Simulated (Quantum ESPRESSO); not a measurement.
## MnSe under changes of volume

One of the cells (24.642 Å³/atom); the others are scaled copies at fixed shape and fractional positions:

```
Se Mn
1.0
     0.00000    2.91000    2.91000
     2.91000    0.00000    2.91000
     2.91000    2.91000    0.00000
Se Mn
1 1
Direct
  0.75000 0.75000 0.75000
  0.00000 0.00000 0.00000
```

| Property | Result |
| --- | --- |
| Program | Quantum ESPRESSO 7.5 |
| Functional | PBEsol |
| Potentials or basis | GBRV 1.5 PBEsol |
| Cutoff | 612 eV |
| Density cutoff | 4898 eV |
| k mesh | 8 × 8 × 8 |
| Occupations | fermi-dirac, width 0.05 eV |
| Spin | collinear spin, ferromagnetic start |
| Starting moments | [0.0, 4.0] μB |

```csv
volume (Å³/atom),energy over the lowest point (meV/atom),pressure (GPa),moment (μB per cell)
23.164,12.54,2.5,4.73
23.656,5.52,1.7,4.80
24.149,1.19,0.7,4.85
24.642,0.00,-0.3,4.88
25.135,?,?,?
25.628,5.90,-1.9,4.95
26.121,12.04,-2.6,4.97
```

Question: What does the run at 25.135 Å³/atom give?

Answer: Energy over the lowest point 1.87 meV/atom; pressure -1.1 GPa; moment 4.91 μB per cell.

Worked out: A Birch-Murnaghan fit of order 3 (a polynomial in V^(-2/3)) to the other rows has its minimum at 24.60 Å³/atom with B0 = V·E''(V) = 44 GPa and B' = 3.1. It gives 1.69 meV/atom at 25.135 Å³/atom, against the run's 1.87, and -dE/dV = -0.9 GPa, against -1.1. A parabola through the other rows of the moment, of slope 0.0628 μB per Å³/atom there, gives 4.92 μB, against the run's 4.91.

Energies are extrapolated to zero smearing.

Caveats: a cell with one magnetic atom can't hold antiferromagnetic order, which such compounds often take.

Cost: 7 timed runs behind this (PBEsol single point; inputs of 2 atoms) took 54 to 64 s of wall time each (median 58 s), on 2 MPI ranks of Intel Xeon at 2.5 GHz (Skylake/Cascade Lake). Launch command: `OMP_NUM_THREADS=1 mpirun -n 2 pw.x -nk 2 -in pw.in > pw.out`. The hosts were shared, so the times are rough.
